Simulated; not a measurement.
## MnBr2 under changes of volume

One of the cells (26.075 Å³/atom); the others are scaled copies at fixed shape and fractional positions:

```xyz
3
Lattice="3.8200 0.0000 0.0000 -1.9100 3.3082 0.0000 0.0000 0.0000 6.1900" Properties=species:S:1:pos:R:3 pbc="T T T"
Br    1.9100    1.1027    4.6425
Br    0.0000    2.2055    1.5475
Mn    0.0000    0.0000    0.0000
```

- Program: an electronic-structure code
- Functional: r2SCAN
- Potentials or basis: built-in PAW
- Cutoff: 500 eV (not typed: the program's choice for these potentials)
- k mesh: 8 × 8 × 5
- Occupations: fermi-dirac, width 0.05 eV
- Spin: collinear spin, ferromagnetic start
- Starting moments: [0.0, 0.0, 4.0] μB

```csv
volume (Å³/atom),energy over the lowest point (meV/atom),pressure (GPa),gap on the mesh (eV),largest force (eV/Å)
24.511,?,?,?,?
25.032,10.97,2.7,2.35,0.006
25.554,3.94,1.6,2.44,0.120
26.075,0.39,0.6,2.52,0.236
26.597,0.00,-0.3,2.59,0.343
27.118,2.41,-1.1,2.66,0.443
27.640,7.36,-1.9,2.72,0.536
```

**Question.** What does the run at 24.511 Å³/atom give?

**Answer.** Energy over the lowest point 21.91 meV/atom; pressure 4.0 GPa; gap on the mesh 2.26 eV; largest force 0.141 eV/Å.

Worked out: A Birch-Murnaghan fit of order 3 (a polynomial in V^(-2/3)) to the other rows has its minimum at 26.40 Å³/atom with B0 = V·E''(V) = 46 GPa and B' = 4.4 at fixed shape and positions, which overstates the stiffness. It gives 21.89 meV/atom at 24.511 Å³/atom, against the run's 21.91, and -dE/dV = 4.0 GPa, against 4.0. A straight line through the other rows of the gap, of slope 3.72 eV per unit of ln V, extrapolates to 2.28 eV, against the run's 2.26.

Energies are extrapolated to zero smearing.

Caveats: the magnetic or orbital state may not be the lowest; odd divisions of the mesh miss points on the zone boundary, where band edges often lie, so the gap on the mesh can be too wide; the cell's inner coordinates are idealised or old, which leaves forces on the atoms; the PAW data sets come from PBE, with cores solved anew for the run's functional, which leaves a small shift of forces and pressure.

A mesh can miss the band edges. Spin-orbit coupling on Br is left out.

Cost: 7 timed runs behind this (r2SCAN single point; inputs of 3 atoms) took 5.3 to 6.7 s of wall time each (median 5.8 s), on 2 threads of AMD EPYC 9R45 (Zen 5). Launch command: `dft run input.yaml --threads 2 --pin off --max-ram 5632MiB --backend cpu --events-out ev --progress --plain --runs-dir out`. The hosts were shared with other jobs. The program was a development build.
